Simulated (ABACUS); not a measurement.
# TiAu in ABACUS: the effect of functional

Crystal: TiAu.

```xyz
2
Lattice="2.9255 0.0000 0.0000 -1.4628 2.5336 0.0000 0.0000 0.0000 4.4611" Properties=species:S:1:pos:R:3 pbc="T T T"
Au    0.0000    1.6890    2.2305
Ti    0.0000    0.0000    0.0000
```

Measurements of this composition are mostly on another form, of space group No. 51.

The cell isn't the ideal one: volume scaled by 0.94.

Alike in all runs:

| Item | Value |
| --- | --- |
| Program | ABACUS 3.10.1 |
| Task | equation of state |
| Potentials or basis | SG15 ONCV 1.2 PBE |
| Cutoff | 1143 eV |
| Density cutoff | 4572 eV |
| Basis | plane waves |
| k mesh | 7 × 7 × 4 |
| Occupations | fermi-dirac, width 0.05 eV |
| Spin | no spin polarisation |

| functional | pressure (GPa) |
| --- | --- |
| LDA | ? |
| PBEsol | 1.5 |
| r2SCAN | 4.9 |
| TPSS | 4.6 |

Task: What does the run with functional LDA give?

Result: Pressure -2.9 GPa.

Caveats: the potentials were made for another functional, which shifts forces and pressure.

Wall times with 2 atoms in the input: PBEsol equation of state, 7.6 s; LDA equation of state, 7.8 s; TPSS equation of state, 23 s; r2SCAN equation of state, 27 s. They ran on 4 MPI ranks of Intel Xeon Platinum 8488C (Sapphire Rapids). This isn't a like-for-like benchmark. The hosts were shared with other jobs.
